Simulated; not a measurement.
# AlIr (Pm-3m): further runs

One crystal, AlIr, is run at these levels: r2SCAN; tasks: single point, equation of state.

Program: an electronic-structure code. These are calculated values, not measurements. Logs are shortened: lines on timing, memory, paths and dates and some standing lists are left out, and cuts for length are marked.

## Step 1: Starting point

Symmetry: Pm-3m, No. 221, cubic system. The conventional cell has a = 2.995 Å, b = 2.995 Å, c = 2.995 Å, α = 90.00°, β = 90.00°, γ = 90.00°. Ir (site symmetry m-3m) has 8 Al at 2.59 Å as nearest neighbours. Around Al (site symmetry m-3m) lie 8 Ir at 2.59 Å.

The cell comes from a database or a generator and needn't be the stable form of this composition.

## Step 2: Single point, r2SCAN, 12.62 Å³/atom (volume scaled by 0.94)

File input.yaml:

```yaml
crystal:
  lattice:
    - [2.9334243328, 0.0, 0.0]
    - [0.0, 2.9334243328, 0.0]
    - [0.0, 0.0, 2.9334243328]
  atoms:
    - { symbol: Ir, position: [0.5, 0.5, 0.5] }
    - { symbol: Al, position: [0.0, 0.0, 0.0] }
hamiltonian:
  xc: r2scan
  pseudopotentials: { kind: paw }
kpoints:
  mp_grid: { grid: [9, 9, 9] }
scf:
  occupations: { method: fermi_dirac, width: 0.05 }
output:
  forces: true
  stress: true
  eigenvalues: true
  write_density: true
  write_potential: true
  elf: true
  volumetric_format: npy
```

Potentials or basis: built-in PAW.

Command:

```
$ dft run input.yaml --threads 2 --pin off --max-ram 5632MiB --backend cpu --events-out ev --progress --plain --runs-dir out
```

Log:

```text
Warning: RAYON_NUM_THREADS=2 ignored (pool sized by the plan → 2); use --threads N
Engine: dft, x86_64-unknown-linux-gnu
Pseudopotentials: kind: paw
Pseudopotential: Ir, paw, valence charge 17, recommended cutoff 500 eV (meta_gga), Ir.paw
Pseudopotential: Al, paw, valence charge 3, recommended cutoff 500 eV (meta_gga), Al.paw
Functional definition: r2SCAN
  parameter k0 = 0.174
  parameter k1 = 0.065
  parameter a1 = 4.9479
  exchange = r2scan_x(k0 = k0, k1 = k1, a1 = a1)
  correlation = r2scan_c
Crystal: 2 atoms, lattice volume = 25.242 Å³
Basis set: ecut = 500 eV, 619 PW (Γ), exchange–correlation on 96×96×96 points (64 copies of the dense FFT grid, shifted against one another)
Bands: 14, of which v1, the nominal top of the filled ones, is band 10 counted from 1 (9 counted from 0)
Symmetry: 48 space group operations
Space group: Pm-3m (ITA 221), of the structure as read, at distance tolerance 2.9e-5 Å
k-points: 35 of 729
Non-local potential: Ir, projectors of the file, l = 0: 3, l = 1: 2, l = 2: 2, l = 3: 1
Non-local potential: Al, projectors of the file, l = 0: 2, l = 1: 2, l = 2: 1
PAW form: soft (Blöchl's): semilocal exchange-correlation on the pseudo side does not see the compensation charge
PAW frozen core: Ir, regenerated for the run's functional (the file was generated under x = pbe(κ = 0.804, μ = 0.2195149727645171), c = pbe(β = 0.06672455060314922))
PAW frozen core: Al, regenerated for the run's functional (the file was generated under x = pbe(κ = 0.804, μ = 0.2195149727645171), c = pbe(β = 0.06672455060314922))
PAW one-centre angular grid: Ir, 590 points (default); XC on 160 Gauss nodes
PAW one-centre angular grid: Al, 302 points (default); XC on 160 Gauss nodes
Initial density: superposition of atomic densities (neutral atoms: chi_scale 0, normalization atom), corrected by the library's trained network
Initial wavefunctions: pseudopotential atomic-orbital guess
Functional: x = r2scan, c = r2scan; τ floored in thin density (d = 2e-4 eV/Å³)
SCF iter   1: F=—  HF=-12491.099966 eV  |F-HF|=—  |Δ(HF+E_count)|=         —  Δρ=1.13e-2  dr2=3.91e-2  dr2_τ=8.14e-2  ethr=1.77e-3  ⟨swp⟩=5.5  Hψ=2492  notcnv=0
preconditioner: auto → none  [insulator: Δε(μ)=0.158 eV  Ē_g=10.924 eV  σ=0.050 eV  W_gap=0.60  n_scr=6 (ndim 8)  ℏωp=25.6 eV  f_vac=0.000  D(μ)=0.35/eV (n_scr^D=0)  ε∞_Penn≈6.5]
SCF iter   2: F=—  HF=-12491.140477 eV  |F-HF|=—  |Δ(HF+E_count)|=   4.05e-2  Δρ=8.27e-3  dr2=1.62e-2  dr2_τ=5.02e-3  ethr=1.96e-4  ⟨swp⟩=2.1  Hψ=1106  notcnv=0
SCF iter   3: F=—  HF=-12491.137105 eV  |F-HF|=—  |Δ(HF+E_count)|=   3.37e-3  Δρ=3.47e-3  dr2=1.03e-3  dr2_τ=1.26e-4  ethr=8.11e-5  ⟨swp⟩=2.2  Hψ=782  notcnv=0
SCF iter   4: F=—  HF=-12491.137301 eV  |F-HF|=—  |Δ(HF+E_count)|=   1.96e-4  Δρ=2.25e-4  dr2=1.36e-5  dr2_τ=2.95e-6  ethr=5.15e-6  ⟨swp⟩=2.9  Hψ=858  notcnv=0
SCF iter   5: F=—  HF=-12491.137289 eV  |F-HF|=—  |Δ(HF+E_count)|=   1.21e-5  Δρ=9.02e-5  dr2=8.58e-7  dr2_τ=1.53e-7  ethr=6.79e-8  ⟨swp⟩=2.6  Hψ=827  notcnv=0
SCF iter   6: F=-12491.137290 eV  HF=-12491.137290 eV  |F-HF|=6.17e-9  |Δ(HF+E_count)|=   6.06e-7  Δρ=7.67e-6  dr2=4.10e-9  dr2_τ=8.62e-10  ethr=5.00e-10  ⟨swp⟩=8.9  Hψ=3277  notcnv=0
SCF 1 converged in 6 iterations: F = -12491.137290 eV  dr2 = 4.10e-9
SCF converged after 6 iterations
Free energy (F): -12491.137290 eV
Harris-Foulkes:  -12491.137290 eV  (|F-HF|=6.17e-9)
Internal energy: -12491.135097 eV  (E = F + TS)
E sigma→0 (E₀):  -12491.136194 eV
Entropy (-TS):   -0.002192 eV (-1.096 meV/atom)
Fermi energy:    20.354976 eV
--- Per-component energies (eV) ---
  E_band       = -155.452291
  E_kinetic    = 656.505209
  E_local      = -1566.654760  (includes V_loc(G=0)·N_el)
  E_nonlocal   = 83.411945
  E_hartree    = 632.081937
  E_xc         = -296.368646
  E_vxc        = -371.400902  (∫ρ·V_xc dr)
  E_paw        = -9723.730665  (= ΣΔE_a)
  E_vpaw       = -244.253474  (= ΣTr[D̂ρ^β])
  E_aug_tail   = -0.000017  (compensation charges beyond the density's cutoff)
  E_vtau       = 22.774412  (kinetic-family band-sum trace: ∫τ·v_τ [+ j·A + Jᵃ·Aᵃ] dr)
  E_ewald      = -2276.003099
  E_core_change = -0.377002  (= ΣΔE_core)
  E_smearing   = -0.002192  (= −TS)
  E_closure    = 0.000000  (closes the sum)
  Σ components = -12491.137290   (vs F -12491.137290, Δ=0.00e0)
--- Forces (eV/Å), atoms counted from 1 ---
  atom   1  Ir     0.00000000    -0.00000000    -0.00000000
  atom   2  Al    -0.00000000     0.00000000     0.00000000
  max |Σ_I F_I| component: 2.46e-29 eV/Å
--- Stress (GPa, compression-positive) ---
       17.091312      -0.000000      -0.000000
        0.000000      17.091312       0.000000
        0.000000       0.000000      17.091312
  P = ⅓ Tr σ = 17.0913 GPa (170.913 kbar)
--- Band table (eV; the first three rows and the last of 35) ---
  k-point 0: bands = ["-74.6621", "-30.9094", "-30.9094", "-30.9094", "6.8376", "13.6935", "13.6935", "18.2370", "18.2370", "18.2370", "25.0601", "25.0601", "25.0601", "30.9056"]
  k-point 1: bands = ["-74.6611", "-30.9357", "-30.9073", "-30.9073", "7.1148", "13.7884", "13.8058", "17.8873", "17.8873", "18.2735", "23.9120", "25.6011", "25.6011", "30.1447"]
  k-point 2: bands = ["-74.6584", "-31.0018", "-30.9018", "-30.9018", "7.9069", "13.9660", "14.0425", "17.1546", "17.1546", "18.3677", "22.0691", "26.8947", "26.8947", "28.5950"]
  k-point 34: bands = ["-74.6364", "-31.0769", "-31.0765", "-31.0765", "12.5296", "12.7348", "12.7348", "19.6285", "19.6285", "21.0684", "22.5268", "22.9974", "22.9974", "28.4079"]
```

It took 2.3 s on 2 threads of Intel Xeon at 2.70GHz, shared host; peak memory 0.38 GiB.

Results:

| Item | Value |
| --- | --- |
| Free energy | -12491.1373 eV |
| Pressure | 17.1 GPa |
| Band gap on the k mesh | none (metal or under the smearing width) |

Caveat: the PAW data sets come from PBE, with cores solved anew for the run's functional, which leaves a small shift of forces and pressure.

## Step 3: Single point, r2SCAN, 12.89 Å³/atom (volume scaled by 0.96)

File input.yaml:

```yaml
crystal:
  lattice:
    - [2.9540829313, 0.0, 0.0]
    - [0.0, 2.9540829313, 0.0]
    - [0.0, 0.0, 2.9540829313]
  atoms:
    - { symbol: Ir, position: [0.5, 0.5, 0.5] }
    - { symbol: Al, position: [0.0, 0.0, 0.0] }
hamiltonian:
  xc: r2scan
  pseudopotentials: { kind: paw }
kpoints:
  mp_grid: { grid: [9, 9, 9] }
scf:
  occupations: { method: fermi_dirac, width: 0.05 }
output:
  forces: true
  stress: true
  eigenvalues: true
```

Potentials or basis: built-in PAW.

Command:

```
$ dft run input.yaml --threads 2 --pin off --max-ram 5632MiB --backend cpu --events-out ev --progress --plain --runs-dir out
```

Wall time 1.6 s (2 threads of Intel Xeon at 2.70GHz, shared host); peak memory 0.37 GiB.

The run converged. Its results:

| Property | Result |
| --- | --- |
| Free energy | -12491.1834 eV |
| Pressure | 10.5 GPa |
| Band gap on the k mesh | none (metal or under the smearing width) |

Caveat: the PAW data sets come from PBE, with cores solved anew for the run's functional, which leaves a small shift of forces and pressure.

## Step 4: Single point, r2SCAN, 13.16 Å³/atom (volume scaled by 0.98)

Edit input.yaml of step 3 so:

```diff
@@ -2,5 +2,5 @@
   lattice:
-    - [2.9540829313, 0.0, 0.0]
-    - [0.0, 2.9540829313, 0.0]
-    - [0.0, 0.0, 2.9540829313]
+    - [2.9744565609, 0.0, 0.0]
+    - [0.0, 2.9744565609, 0.0]
+    - [0.0, 0.0, 2.9744565609]
   atoms:
```

Command:

```
$ dft run input.yaml --threads 2 --pin off --max-ram 5632MiB --backend cpu --events-out ev --progress --plain --runs-dir out
```

Wall time 1.6 s (2 threads of Intel Xeon at 2.70GHz, shared host); peak memory 0.37 GiB.

Results (log left out):

```
Free energy            : -12491.2086 eV
Pressure               : 4.7 GPa
Band gap on the k mesh : none (metal or under the smearing width)
```

Caveat: the PAW data sets come from PBE, with cores solved anew for the run's functional, which leaves a small shift of forces and pressure.

## Step 5: Single point, r2SCAN, 13.43 Å³/atom

Edit input.yaml of step 4 so:

```diff
@@ -2,5 +2,5 @@
   lattice:
-    - [2.9744565609, 0.0, 0.0]
-    - [0.0, 2.9744565609, 0.0]
-    - [0.0, 0.0, 2.9744565609]
+    - [2.99455485, 0.0, 0.0]
+    - [0.0, 2.99455485, 0.0]
+    - [0.0, 0.0, 2.99455485]
   atoms:
```

Command:

```
$ dft run input.yaml --threads 2 --pin off --max-ram 5632MiB --backend cpu --events-out ev --progress --plain --runs-dir out
```

It took 2.1 s on 2 threads of Intel Xeon at 2.70GHz, shared host; peak memory 0.37 GiB.

The run converged. Its results:

```yaml
Free_energy: -12491.2153 eV
Pressure: -0.6 GPa
Band_gap_on_the_k_mesh: none (metal or under the smearing width)
```

Caveat: the PAW data sets come from PBE, with cores solved anew for the run's functional, which leaves a small shift of forces and pressure.

## Step 6: Single point, r2SCAN, 13.70 Å³/atom (volume scaled by 1.02)

Edit input.yaml of step 5 so:

```diff
@@ -2,5 +2,5 @@
   lattice:
-    - [2.99455485, 0.0, 0.0]
-    - [0.0, 2.99455485, 0.0]
-    - [0.0, 0.0, 2.99455485]
+    - [3.014386917, 0.0, 0.0]
+    - [0.0, 3.014386917, 0.0]
+    - [0.0, 0.0, 3.014386917]
   atoms:
```

Potentials or basis: built-in PAW.

Command:

```
$ dft run input.yaml --threads 2 --pin off --max-ram 5632MiB --backend cpu --events-out ev --progress --plain --runs-dir out
```

Wall time 1.4 s (2 threads of Intel Xeon at 2.70GHz, shared host); peak memory 0.37 GiB.

It converged, with:

| Quantity | Value |
| --- | --- |
| Free energy | -12491.2052 eV |
| Pressure | -5.3 GPa |
| Band gap on the k mesh | none (metal or under the smearing width) |

Caveat: the PAW data sets come from PBE, with cores solved anew for the run's functional, which leaves a small shift of forces and pressure.

## Step 7: Single point, r2SCAN, 13.96 Å³/atom (volume scaled by 1.04)

Edit input.yaml of step 6 so:

```diff
@@ -2,5 +2,5 @@
   lattice:
-    - [3.014386917, 0.0, 0.0]
-    - [0.0, 3.014386917, 0.0]
-    - [0.0, 0.0, 3.014386917]
+    - [3.0339614065, 0.0, 0.0]
+    - [0.0, 3.0339614065, 0.0]
+    - [0.0, 0.0, 3.0339614065]
   atoms:
```

Command:

```
$ dft run input.yaml --threads 2 --pin off --max-ram 5632MiB --backend cpu --events-out ev --progress --plain --runs-dir out
```

Run time: 1.5 s. Hardware: 2 threads of Intel Xeon at 2.70GHz, shared host; peak memory 0.37 GiB.

Results (log left out):

```
Free energy            : -12491.1803 eV
Pressure               : -9.5 GPa
Band gap on the k mesh : none (metal or under the smearing width)
```

Caveat: the PAW data sets come from PBE, with cores solved anew for the run's functional, which leaves a small shift of forces and pressure.

## Step 8: Single point, r2SCAN, 14.23 Å³/atom (volume scaled by 1.06)

Edit input.yaml of step 7 so:

```diff
@@ -2,5 +2,5 @@
   lattice:
-    - [3.0339614065, 0.0, 0.0]
-    - [0.0, 3.0339614065, 0.0]
-    - [0.0, 0.0, 3.0339614065]
+    - [3.0532865225, 0.0, 0.0]
+    - [0.0, 3.0532865225, 0.0]
+    - [0.0, 0.0, 3.0532865225]
   atoms:
```

Command:

```
$ dft run input.yaml --threads 2 --pin off --max-ram 5632MiB --backend cpu --events-out ev --progress --plain --runs-dir out
```

It took 1.9 s on 2 threads of Intel Xeon at 2.70GHz, shared host; peak memory 0.37 GiB.

It converged, with:

```yaml
Free_energy: -12491.1420 eV
Pressure: -13.3 GPa
Band_gap_on_the_k_mesh: none (metal or under the smearing width)
```

Caveat: the PAW data sets come from PBE, with cores solved anew for the run's functional, which leaves a small shift of forces and pressure.

## Step 9: Equation of state, r2SCAN

Potentials or basis: built-in PAW.

This step only gathers the single runs of the series.

Results:

| Quantity | Value |
| --- | --- |
| Equilibrium volume | 13.39 Å³/atom |
| Bulk modulus | 251 GPa |
| Pressure derivative of the bulk modulus | 4.6 |

Energy against volume, from the lowest point:
| volume (Å³/atom) | energy (meV/atom) |
| --- | --- |
| 12.621 | 38.99 |
| 12.890 | 15.94 |
| 13.158 | 3.32 |
| 13.427 | 0.00 |
| 13.695 | 5.03 |
| 13.964 | 17.50 |
| 14.232 | 36.64 |

Caveat: the PAW data sets were made with another functional, which shifts forces and pressure a little. Spin-orbit coupling is left out, which matters for the levels of Ir.
